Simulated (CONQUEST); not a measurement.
Wanted: the native input for a CONQUEST 1.3 run.

```
Task                : single point
Functional          : PBE
Potentials or basis : PseudoDojo NC PBE, SZ, grid cutoff 120 Ha
k mesh              : 7 × 7 × 5
Occupations         : fermi-dirac, width 0.05 eV
Spin                : no spin polarisation
Solver              : diagonalisation
SCF tolerance       : 1e-06
```

GaAs:

```
CELL_PARAMETERS angstrom
3.99777 0.00000 0.00000
0.00000 3.99777 0.00000
0.00000 0.00000 5.65370
ATOMIC_POSITIONS crystal
As 0.00000 0.50000 0.25000
As 0.50000 0.00000 0.75000
Ga 0.00000 0.00000 0.00000
Ga 0.50000 0.50000 0.50000
```

One way to write it, as run:

Conquest_input

```
IO.Title GaAs
IO.Coordinates coords.dat
IO.FractionalAtomicCoords T
IO.Iprint 2
IO.Iprint_init 1
General.NumberOfSpecies 2
General.PseudopotentialType hamann
AtomMove.TypeOfRun static
AtomMove.FullStress T
Grid.GridCutoff 120
DM.SolutionMethod diagon
Diag.MPMesh T
Diag.GammaCentred T
Diag.MPMeshX 7
Diag.MPMeshY 7
Diag.MPMeshZ 5
Diag.kT 0.00183747
minE.SCTolerance 1e-6
SC.MaxIters 100
IO.AtomChargeOutput T
%block ChemicalSpeciesLabel
1 74.920 As
2 69.720 Ga
%endblock
```

coords.dat

```
    7.5546896704     0.0000000000     0.0000000000
    0.0000000000     7.5546896704     0.0000000000
    0.0000000000     0.0000000000    10.6839445908
4
  0.0000000000   0.5000000000   0.2500000000 1 T T T
  0.5000000000   0.0000000000   0.7500000000 1 T T T
  0.0000000000   0.0000000000   0.0000000000 2 T T T
  0.5000000000   0.5000000000   0.5000000000 2 T T T
```

Potentials or basis: PseudoDojo NC PBE, SZ, grid cutoff 120 Ha.

Run with:

```sh
$ Conquest
```

It gave:

```json
{"Pressure": "8.1 GPa", "Band gap on the k mesh": "0.82 eV", "Mulliken charges": "As -0.28; Ga +0.28 e"}
```

Caveat: the atomic basis is small; Mulliken charges move with the basis; an odd mesh through Γ misses points on the zone boundary, where band edges often lie; the basis of atomic orbitals isn't converged, which shifts pressures, moduli and gaps; the run breaks the cell's symmetry a little.

It took 22 s on 1 thread of Intel(R) Xeon(R) Platinum 8375C CPU @ 2.90GHz (Ice Lake), on a shared host, peak memory 0.45 GiB.
